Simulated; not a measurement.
## BaTiO3, settings compared

The input file (plane waves):

```yaml
crystal:
  lattice:
    - [3.95107324, 0.0, 0.0]
    - [0.0, 3.95107324, 0.0]
    - [0.0, 0.0, 3.95107324]
  atoms:
    - { symbol: Ba, position: [0.0, 0.0, 0.0] }
    - { symbol: Ti, position: [0.5, 0.5, 0.5] }
    - { symbol: O, position: [0.0, 0.5, 0.5] }
    - { symbol: O, position: [0.5, 0.0, 0.5] }
    - { symbol: O, position: [0.5, 0.5, 0.0] }
  symmetry: { tolerance: 0.0003 }
kpoints:
  mp_grid: { grid: [5, 5, 5], shift: [0, 0, 0] }
magnetization:
  spin_polarized: false
scf:
  occupations: { method: gaussian, width: 0.1922 }
hamiltonian:
  pseudopotentials: { kind: paw }
  xc: pbe
basis:
  ecutwfc: 420
output:
  forces: true
  stress: true
  eigenvalues: true
```

Launch command:

```bash
dft run input.yaml --threads 1 --pin off --max-ram 2560MiB --backend cpu --events-out ev --progress --plain --runs-dir out
```

Origin of the cell: a database entry, scaled a little.

Output of this run (shortened):

```
Pseudopotentials: kind: paw
Pseudopotential: Ba, paw, valence charge 10, recommended cutoff 420 eV (normal), Ba.paw
Pseudopotential: Ti, paw, valence charge 12, recommended cutoff 420 eV (normal), Ti.paw
Pseudopotential: O, paw, valence charge 6, recommended cutoff 420 eV (normal), O.paw
Functional definition: PBE
  exchange = pbe_x(kappa = kappa, mu = beta*pi^2/3)
  correlation = pbe_c(beta = beta)
Crystal: 5 atoms, lattice volume = 61.680 Å³
Basis set: ecut = 420 eV, 1213 PW (Γ), exchange–correlation on 54×54×54 points (8 copies of the dense FFT grid, shifted against one another)
Bands: 25, of which v1, the nominal top of the filled ones, is band 20 counted from 1 (19 counted from 0)
Symmetry: 48 space group operations
Space group: Pm-3m (ITA 221), of the structure as read, at distance tolerance 1.2e-3 Å
[… 7 lines left out …]
Initial density: superposition of atomic densities (neutral atoms: chi_scale 0, normalization atom), corrected by the library's trained network
Functional: x = pbe(κ = 0.804, μ = 0.219515), c = pbe(β = 0.066725)
SCF iter   1: F=—  HF=-10159.472532 eV  Δρ=1.54e-3  dr2=5.98e-4
SCF iter   2: F=—  HF=-10159.472785 eV  Δρ=7.45e-4  dr2=1.41e-4
SCF iter   3: F=—  HF=-10159.472912 eV  Δρ=1.23e-4  dr2=1.39e-5
SCF iter   4: F=—  HF=-10159.472253 eV  Δρ=6.04e-5  dr2=3.06e-6
SCF iter   5: F=—  HF=-10159.472253 eV  Δρ=3.34e-5  dr2=4.14e-7
SCF iter   6: F=-10159.472253 eV  HF=-10159.472253 eV  Δρ=9.54e-6  dr2=3.45e-8
SCF 1 converged in 6 iterations: F = -10159.472253 eV  dr2 = 3.45e-8
SCF converged after 6 iterations
Free energy (F): -10159.472253 eV
Harris-Foulkes:  -10159.472253 eV  (|F-HF|=1.57e-8)
Internal energy: -10159.472253 eV  (E = F + TS)
E sigma→0 (E₀):  -10159.472253 eV
Fermi energy:    11.775413 eV
--- Per-component energies (eV) ---
  E_band       = -117.137551
  E_kinetic    = 974.567208
  E_local      = -2046.761661  (includes V_loc(G=0)·N_el)
  E_nonlocal   = 203.749060
  E_hartree    = 804.383090
  E_xc         = -492.781651
  E_vxc        = -547.946196  (∫ρ·V_xc dr)
  E_paw        = -6745.048846  (= ΣΔE_a)
  E_vpaw       = -309.522386  (= ΣTr[D̂ρ^β])
  E_aug_tail   = 0.007475  (compensation charges beyond the density's cutoff)
  E_ewald      = -2857.586930
  E_smearing   = -0.000000  (= −TS)
  Σ components = -10159.472253   (vs F -10159.472253, Δ=0.00e0)
--- Forces (eV/Å), atoms counted from 1 ---
  atom   1  Ba    -0.000000     0.000000     0.000000
  atom   2  Ti     0.000000     0.000000     0.000000
  atom   3  O      0.000000    -0.000000     0.000000
  atom   4  O     -0.000000    -0.000000     0.000000
  atom   5  O      0.000000    -0.000000     0.000000
  max |Σ_I F_I| component: 0.0 eV/Å
--- Stress (GPa, compression-positive) ---
        9.396431       0.000000       0.000000
        0.000000       9.396431       0.000000
        0.000000       0.000000       9.396431
  P = ⅓ Tr σ = 9.3964 GPa (93.964 kbar)
```

The same input was run again with these changes:

1. `kpoints.mp_grid.grid` [5, 5, 5] → [2, 2, 2]
2. `hamiltonian.xc` pbe → revpbe; `accuracy` default → medium
3. `scf.mixing.algorithm` default → msr1; `scf.mixing.beta` default → 0.9; `accuracy` default → low
4. `basis.ecutwfc` 420 → "40 Ry/bohr"; `scf.max_iter` default → 80

```json
{"run": "base", "end": "converged", "SCF iterations": "6", "P (GPa)": "9.40", "max force component (eV/Å)": "0.000", "moment (μB)": "–", "ΔE(σ→0) (meV/atom)": "0"}
{"run": "1", "end": "converged", "SCF iterations": "7", "P (GPa)": "12.15", "max force component (eV/Å)": "0.000", "moment (μB)": "–", "ΔE(σ→0) (meV/atom)": "162.13"}
{"run": "2", "end": "converged", "SCF iterations": "6", "P (GPa)": "12.65", "max force component (eV/Å)": "0.000", "moment (μB)": "–", "ΔE(σ→0) (meV/atom)": "–"}
{"run": "3", "end": "converged", "SCF iterations": "6", "P (GPa)": "9.40", "max force component (eV/Å)": "0.000", "moment (μB)": "–", "ΔE(σ→0) (meV/atom)": "0.00"}
{"run": "4", "end": "input refused", "SCF iterations": "0", "P (GPa)": "–", "max force component (eV/Å)": "–", "moment (μB)": "–", "ΔE(σ→0) (meV/atom)": "–"}
```

Energies are compared only where functional, datasets, charge and starting cell are the same.

Not properties of the system: run 1 (too coarse or loose: `kpoints.mp_grid.grid` = [2, 2, 2]).

Caveats of the base run: wide smearing.

Run 2: forces of this functional can be a tenth off on datasets made under PBE.

The base run ran for 1.5 s of wall time on 1 CPU thread(s) of a shared host, from the program's own first density.
